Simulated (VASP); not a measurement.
# Band structure for 5 compounds in the zincblende structure

PBE, spin-orbit coupling, VASP 6.6.1. Cutoff, mesh and other numerical settings are chosen for each system.

| System | k mesh |
|---|---|
| GaN | 13 × 13 × 13 |
| BAs | 10 × 10 × 10 |
| AlAs | 9 × 9 × 9 |
| GaAs | 9 × 9 × 9 |
| BeSe | 9 × 9 × 9 |

Order these by smallest gap over path and mesh, the largest first.

## Answer

| System | Smallest gap over path and mesh (eV) |
|---|---|
| BeSe | 2.378 |
| GaN | 1.722 |
| AlAs | 1.338 |
| BAs | 1.109 |
| GaAs | 0.410 |

Limits: PBE gaps are mostly well below measured ones.

## Input for BAs

INCAR.step1:
```
GGA = PE
LSORBIT = T
MAGMOM = 0 0 0 0 0 0
LORBIT = 11
ISMEAR = 0
SIGMA = 0.03
LWAVE = F
LCHARG = T
NBANDS = 52
PREC = Accurate
LASPH = T
LREAL = F
ALGO = Normal
EDIFF = 1E-7
NELM = 200
GGA_COMPAT = F
ENCUT = 510
EFERMI = MIDGAP
```

INCAR.step2, as INCAR.step1 but for:
```
- LCHARG = T
+ LCHARG = F
+ ICHARG = 11
```

KPOINTS.step1:
```
Automatic mesh
0
Gamma
  10 10 10
  0 0 0
```

KPOINTS.step2:
```
path GXWKGLUWLK,UX
32
line-mode
reciprocal
 0.0000000000  0.0000000000  0.0000000000  G
 0.5000000000  0.0000000000  0.5000000000  X

 0.5000000000  0.0000000000  0.5000000000  X
 0.5000000000  0.2500000000  0.7500000000  W

 0.5000000000  0.2500000000  0.7500000000  W
 0.3750000000  0.3750000000  0.7500000000  K

 0.3750000000  0.3750000000  0.7500000000  K
 0.0000000000  0.0000000000  0.0000000000  G

 0.0000000000  0.0000000000  0.0000000000  G
[... 6 lines left out ...]
 0.5000000000  0.2500000000  0.7500000000  W

 0.5000000000  0.2500000000  0.7500000000  W
 0.5000000000  0.5000000000  0.5000000000  L

 0.5000000000  0.5000000000  0.5000000000  L
 0.3750000000  0.3750000000  0.7500000000  K

 0.6250000000  0.2500000000  0.6250000000  U
 0.5000000000  0.0000000000  0.5000000000  X
```

POSCAR:
```
BAs
1.0
    0.0000000000      2.3885000000      2.3885000000
    2.3885000000      0.0000000000      2.3885000000
    2.3885000000      2.3885000000      0.0000000000
As B
1 1
Direct
    0.7500000000      0.7500000000      0.7500000000
    0.0000000000      0.0000000000      0.0000000000
```

Commands (each step's output is kept before the next begins):
```
cat potpaw_PBE.64/As/POTCAR potpaw_PBE.64/B/POTCAR > POTCAR
cp INCAR.step1 INCAR
cp KPOINTS.step1 KPOINTS
mpirun -np 1 vasp_ncl > vasp.out
cp INCAR.step2 INCAR
cp KPOINTS.step2 KPOINTS
mpirun -np 1 vasp_ncl > vasp.out
```

Cost: 5 timed runs behind this (PBE band structure with spin-orbit coupling; inputs of 2 atoms) took 9 to 29 min of wall time each (median 12 min), on one MPI rank of various AMD EPYC and Intel Xeon processors. The hosts were shared with other jobs.
